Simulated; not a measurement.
## ZnSe: ideal shear of a crystal plane

All numbers below come from an electronic-structure code, DFT r2SCAN, scalar-relativistic, plane waves, PAW. Cutoff 500 eV, Γ-centred 8×8×3 k-points, Gaussian smearing of 0.05 eV. No spin polarisation. Energies are free energies at this smearing, counted from the undisturbed cell; pressure is positive in compression.

The starting cell (as given, not relaxed at this level; it stands at -0.1 GPa):

```
CELL_PARAMETERS angstrom
2.83380 -2.83380 0.00000
2.83380 0.00000 -2.83380
5.66760 5.66760 5.66760
ATOMIC_POSITIONS crystal
Zn 0.66667 0.66667 0.12503
Zn 0.00000 0.00000 0.79170
Zn 0.33333 0.33333 0.45837
Se 0.66667 0.66667 0.87503
Se 0.00000 0.00000 0.54170
Se 0.33333 0.33333 0.20837
```

The cut lies on the cell's a–b face, a (1 -1 1) plane (indices in the standard cell, whose axes needn't be the Cartesian ones shown) of area 13.91 Å², between layers 2.45 Å apart. Vector c is tilted by f times 1·a + 0·b (length 4.008 Å) with the atoms' Cartesian places fixed: one unrelaxed fault a cell. The traction is dγ/du, the slope of γ against the slip u in Å. Some rows repeat others by symmetry and weren't run.

```csv
f,γ (mJ/m²),traction (GPa)
0.0000,0,0.0
0.1000,54,2.7
0.2000,222,5.6
0.3000,487,7.2
0.4000,753,5.4
0.5000,869,0.0
0.6000,753,-5.4
0.7000,487,-7.2
0.8000,222,-5.6
0.9000,54,-2.7
```

Q: Read off the first barrier and the stress needed to climb it, and compare with Frenkel's sinusoid.

A: The first sampled maximum lies at f = 0.500, a slip of 2.00 Å, with γ ≈ 869 mJ/m², which stands in for the unstable fault energy γ_us, and the steepest sampled slope before it is 7.2 GPa. A sinusoid γ = γ_us sin²(πu/λ) with its maximum there has λ = 4.01 Å and a largest slope πγ_us/λ = 6.8 GPa (1 mJ/m² per Å = 0.01 GPa). The stand-in is too high: the stress and forces give a traction of 2.9 GPa across the line at this point, so it is no saddle, and slip that bends off the line crosses lower.

Q: Is there a metastable fault on this line?

A: Apart from points where γ returns to about zero, no local minimum shows among the samples, so at this sampling the line offers no fault for a dislocation to split on; a fault can still lie off the line.

The cut is rigid; relaxing the faces lowers these energies and usually the stresses.

Cost: 6 runs of about 15 core-minutes in all, on Intel Xeon Platinum 8259CL (Skylake/Cascade Lake) (shared hosts).